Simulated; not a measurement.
Input and command of a calculation (plane waves; scalar-relativistic PAW potentials unless the input names others):

```yaml
crystal:
  lattice:
    - [0.0, 3.8857281803, 3.8857281803]
    - [3.8857281803, 0.0, 3.8857281803]
    - [3.8857281803, 3.8857281803, 0.0]
  atoms:
    - { symbol: "Y", position: [0.5, 0.5, 0.5] }
    - { symbol: "Y", position: [0.75, 0.75, 0.75] }
    - { symbol: Pt, position: [0.125, 0.125, 0.125] }
    - { symbol: Pt, position: [0.625, 0.125, 0.125] }
    - { symbol: Pt, position: [0.125, 0.125, 0.625] }
    - { symbol: Pt, position: [0.125, 0.625, 0.125] }
basis:
  ecutwfc: 420
kpoints:
  mp_grid: { grid: [0, 8, 8] }
hamiltonian:
  xc: pbe
scf:
  occupations: { method: gaussian, width: 0.1 }
  max_iter: 60
output:
  forces: true
  eigenvalues: true
  stress: true
```

```bash
dft run input.yaml --threads 1 --pin off --max-ram 2560MiB --backend cpu --events-out ev --progress --plain --runs-dir out
```

**Question.** Will this input run?

**Answer.** The program refuses it, because of a mesh with a zero (kpoints.mp_grid.grid: [8, 8, 8] → [0, 8, 8]). With the sound run's settings it is accepted.

Abridged log:
```
Error: invalid value for `kpoints.mp_grid.grid`: each dimension must be in 1..=255
```